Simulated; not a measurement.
Gradients around a point defect in MoS2 with phosphorus replacing S

Defect: phosphorus replacing S, cell charge -1, 54 atoms; a supercell of MoS2 (space group P6_3/mmc) built from a COD entry, with the ions relaxed around the defect (PBE).

Space group P3m1 (No. 156); a = 9.4200, c = 12.5300 Å, γ = 120.00°.

```
site  Wyckoff  site symmetry       x       y       z
 Mo1       1a            3m.  0.0000  0.0000  0.2503
 Mo2       6e              1  0.0000  0.3333  0.2500
 Mo6       1b            3m.  0.3333  0.6667  0.2500
 Mo8       1c            3m.  0.6667  0.3333  0.2498
Mo10       3d            .m.  0.1108  0.8892  0.7505
Mo12       3d            .m.  0.1108  0.5554  0.7504
Mo14       3d            .m.  0.4450  0.2225  0.7499
   P       1a            3m.  0.0000  0.0000  0.6194
 S20       6e              1  0.0000  0.3324  0.6246
 S24       1b            3m.  0.3333  0.6667  0.6252
 S26       1c            3m.  0.6667  0.3333  0.6243
 S28       3d            .m.  0.1110  0.8890  0.1244
 S30       3d            .m.  0.1111  0.5556  0.1243
 S32       3d            .m.  0.4444  0.2222  0.1243
 S37       1a            3m.  0.0000  0.0000  0.8756
 S38       6e              1  0.9989  0.3332  0.8757
 S42       1b            3m.  0.3333  0.6667  0.8755
 S44       1c            3m.  0.6667  0.3333  0.8755
 S46       3d            .m.  0.1111  0.8889  0.3759
 S48       3d            .m.  0.1111  0.5556  0.3756
 S50       3d            .m.  0.4445  0.2223  0.3755
```

One atom of each set is listed.

All values are calculated (DFT, PBE, plane waves and PAW (field gradients read without the response of the frozen cores, which leaves them typically 4 to 6 % off), scalar-relativistic, 420 eV cutoff, Γ-centred 3×3×2 k-points, Fermi–Dirac smearing 0.01 eV, cell charge -1), not measured.

C_Q = eQV_zz/h, which is 24.18 MHz for Q = 1 b and V_zz = 10²¹ V/m²; η = (V_xx − V_yy)/V_zz.

Moments used: Q(95Mo) = -22.00 mb; Q(33S) = -69.40 mb. A dash for C_Q marks nuclei without such a moment.

Q: What gradients do the nuclei at and around the defect feel?

A: The run is not spin-polarised.

| site | atoms alike | distance (Å) | to the next image (Å) | V_zz (10²¹ V/m²) | η | C_Q (MHz) |
| --- | --- | --- | --- | --- | --- | --- |
| P | 1 | 0.00 | 9.42 | -6.17 | 0.00 | – |
| Mo10 | 3 | 2.44 | 8.08 | -8.04 | 0.06 | 4.28 |
| S20 | 6 | 3.13 | 6.29 | -5.11 | 0.14 | 8.58 |
| S37 | 1 | 3.21 | 9.32 | -4.96 | 0.00 | 8.32 |
| S46 | 3 | 3.55 | 8.47 | -4.96 | 0.01 | 8.33 |
| Mo14 | 3 | 3.98 | 6.73 | -6.80 | 0.12 | 3.62 |
| Mo8 | 1 | 7.14 | 7.14 | -7.34 | 0.00 | 3.90 |
| S30 | 3 | 7.84 | 7.84 | -5.14 | 0.00 | 8.63 |

The nearest sites are listed, then the nearest (where missing) and the farthest of each element: 8 of 21 sites, with |V_zz| up to 7.40 on the others.

In the pure host the sites of Mo and S aren't cubic and carry a gradient already, which isn't given here, so their values aren't the defect's effect alone.

The impurity has 3 Mo at 2.44 Å.

The defect repeats with the cell of 54 atoms, so it feels its images. Mo8 and S30 lie about as near to a second image as to the first, so V_zz and η there (zeros too) aren't those beside a lone defect. The relaxation keeps the site symmetry 3m of the start, so the impurity can move only along its axis; a start off the site could end lower. A uniform background compensates the cell's charge. Without spin–orbit coupling (the program notes it for Mo) the gradients can shift by some per cent, and by up to a factor of two as the program warns.

Timing: the run behind this (54 atoms in its input) took 3 min of wall time on 4 threads of Intel Xeon Platinum 8488C (Sapphire Rapids), with a peak memory of 6 GiB. Launch command: `dft run input.yaml --threads 4 --pin off --max-ram 8192MiB --backend cpu --events-out ev --progress --plain --runs-dir out`. The machine was shared with other jobs. The program was a development build.
